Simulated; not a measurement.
**Calculated with an electronic-structure code: Yb2CdSb2, settings compared**

The command:

```bash
dft run input.yaml --threads 1 --pin off --max-ram 2560MiB --backend cpu --events-out ev --progress --plain --runs-dir out
```

The input file (plane waves):

```yaml
crystal:
  lattice:
    - [4.616305, 0.0, 0.0]
    - [2.308153, -8.70505, 0.0]
    - [0.0, 0.0, -7.174745]
  atoms:
    - { symbol: Yb, position: [0.30247, 0.39506, 0.47018] }
    - { symbol: Yb, position: [0.69753, 0.60494, 0.97018] }
    - { symbol: Yb, position: [0.47879, 0.04242, 0.77876] }
    - { symbol: Yb, position: [0.52121, 0.95758, 0.27876] }
    - { symbol: Cd, position: [0.09896, 0.80208, 0.60448] }
    - { symbol: Cd, position: [0.90104, 0.19792, 0.10448] }
    - { symbol: Sb, position: [0.06721, 0.86558, 0.0] }
    - { symbol: Sb, position: [0.93279, 0.13442, 0.5] }
    - { symbol: Sb, position: [0.32152, 0.35696, 0.98907] }
    - { symbol: Sb, position: [0.67848, 0.64304, 0.48907] }
  symmetry: { tolerance: 0.0003 }
kpoints:
  mp_grid: { grid: [4, 4, 3], shift: [0, 0, 0] }
magnetization:
  spin_polarized: false
scf:
  occupations: { method: fermi_dirac }
hamiltonian:
  pseudopotentials: { kind: paw }
  xc: pbe
basis:
  ecutwfc: 420
output:
  forces: true
  stress: true
  eigenvalues: true
```

Origin of the cell: a database entry, scaled a little.

The smearing width isn't typed, so it takes its default of 0.1 eV.

Output of this run (shortened):

```
Pseudopotentials: kind: paw
Pseudopotential: Yb, paw, valence charge 24, recommended cutoff 420 eV (normal), Yb.paw
Pseudopotential: Cd, paw, valence charge 20, recommended cutoff 420 eV (normal), Cd.paw
Pseudopotential: Sb, paw, valence charge 15, recommended cutoff 420 eV (normal), Sb.paw
Functional definition: PBE
  exchange = pbe_x(kappa = kappa, mu = beta*pi^2/3)
  correlation = pbe_c(beta = beta)
Crystal: 10 atoms, lattice volume = 288.318 Å³
Basis set: ecut = 420 eV, 5617 PW (Γ), exchange–correlation on 64×128×96 points (8 copies of the dense FFT grid, shifted against one another)
Bands: 118, of which v1, the nominal top of the filled ones, is band 98 counted from 1 (97 counted from 0)
Symmetry: 4 space group operations
Space group: Cmc21 (ITA 36), of the structure as read, at distance tolerance 2.0e-3 Å
[… 7 lines left out …]
Initial density: superposition of atomic densities (neutral atoms: chi_scale 0, normalization atom), corrected by the library's trained network
Functional: x = pbe(κ = 0.804, μ = 0.219515), c = pbe(β = 0.066725)
SCF iter   1: F=—  HF=-97634.296768 eV  Δρ=2.30e-3  dr2=1.91e-2  defer=12
SCF iter   2: F=—  HF=-97634.274395 eV  Δρ=1.80e-3  dr2=1.28e-2  defer=37
SCF iter   3: F=—  HF=-97634.272765 eV  Δρ=2.65e-3  dr2=2.10e-2  defer=37
SCF iter   4: F=—  HF=-97634.271269 eV  Δρ=7.70e-4  dr2=1.86e-3  defer=37
SCF iter   5: F=—  HF=-97634.271111 eV  Δρ=8.72e-4  dr2=2.42e-3  defer=37
[… 2 lines left out …]
SCF iter   8: F=—  HF=-97634.271325 eV  Δρ=1.62e-4  dr2=8.76e-5  defer=37
SCF iter   9: F=—  HF=-97634.271324 eV  Δρ=1.33e-4  dr2=6.21e-5  defer=37
SCF iter  10: F=—  HF=-97634.271322 eV  Δρ=4.37e-5  dr2=7.54e-6  defer=37
SCF iter  11: F=—  HF=-97634.271321 eV  Δρ=7.86e-6  dr2=3.50e-7  defer=37
SCF iter  12: F=-97634.271321 eV  HF=-97634.271321 eV  Δρ=3.44e-6  dr2=3.23e-8
SCF 1 converged in 12 iterations: F = -97634.271321 eV  dr2 = 3.23e-8
SCF converged after 12 iterations
Free energy (F): -97634.271321 eV
Harris-Foulkes:  -97634.271321 eV  (|F-HF|=3.46e-8)
Internal energy: -97634.021681 eV  (E = F + TS)
E sigma→0 (E₀):  -97634.146501 eV
Entropy (-TS):   -0.249640 eV (-24.964 meV/atom)
Fermi energy:    12.002591 eV
--- Per-component energies (eV) ---
  E_band       = -1353.445120
  E_kinetic    = 3261.022534
  E_local      = -38590.665633  (includes V_loc(G=0)·N_el)
  E_nonlocal   = 3724.539612
  E_hartree    = 17251.015530
  E_xc         = -1564.792526
  E_vxc        = -1647.998371  (∫ρ·V_xc dr)
  E_paw        = -55890.638489  (= ΣΔE_a)
  E_vpaw       = -2602.370080  (= ΣTr[D̂ρ^β])
  E_aug_tail   = 0.000032  (compensation charges beyond the density's cutoff)
  E_ewald      = -25824.502740
  E_smearing   = -0.249640  (= −TS)
  Σ components = -97634.271321   (vs F -97634.271321, Δ=0.00e0)
--- Forces (eV/Å), atoms counted from 1 ---
  atom   1  Yb    -0.000000     0.128662     0.011031
  atom   2  Yb     0.000000    -0.128662     0.011031
  atom   3  Yb     0.000000    -0.001751     0.014336
[… 2 lines left out …]
  atom   6  Cd    -0.000000     0.004141     0.010647
  atom   7  Sb    -0.000000     0.199002    -0.184419
  atom   8  Sb     0.000000    -0.199002    -0.184419
  atom   9  Sb     0.000000    -0.246602     0.148395
  atom  10  Sb    -0.000000     0.246602     0.148395
  max |Σ_I F_I| component: 2.09e-5 eV/Å
--- Stress (GPa, compression-positive) ---
        1.716361       0.000000       0.000000
        0.000000       0.251982      -0.000000
        0.000000      -0.000000       0.005744
  P = ⅓ Tr σ = 0.6580 GPa (6.580 kbar)
```

The same input was run again with these changes:

1. `scf.algorithm` default → direct_min; `kpoints.mp_grid.grid` [4, 4, 3] → [3, 3, 2]
2. `scf.occupations.method` fermi_dirac → tetrahedron
3. `scf.occupations.method` fermi_dirac → cold; `scf.occupations.width` default → 0.01; `basis.ecutwfc` 420 → "350 eV"; `scf.mixing.preconditioner` default → ldos
4. `kpoints.mp_grid.shift` [0, 0, 0] → [0.5, 0.5, 0.5]

```tsv
run	end	SCF iterations	P (GPa)	max force component (eV/Å)	moment (μB)	ΔE(σ→0) (meV/atom)
base	converged	12	0.66	0.247	–	0
1	converged	6	0.72	0.281	–	17.44
2	converged	19	0.67	0.250	–	-1.98
3	converged	20	0.66	0.252	–	2.17
4	converged	13	0.71	0.254	–	-6.78
```

Energies are compared only where functional, datasets, charge and starting cell are the same.

Not properties of the system: run 1 (too coarse or loose: `kpoints.mp_grid.grid` = [3, 3, 2]).

Caveats of the base run: f shells without a U or exact exchange are poorly placed; no spin polarisation, so a magnetic state may lie lower; no spin-orbit coupling, though heavy elements are present; the k mesh is coarse if the cell is a metal.

Run 2: forces and stress under tetrahedra may miss the slope of the energy.
Run 3: the cutoff lies below the datasets' advice.
Run 4: the k mesh keeps only part of the crystal's symmetry.

The base run ran for 39 s of wall time on 1 CPU thread(s) of a shared host, from the program's own first density.
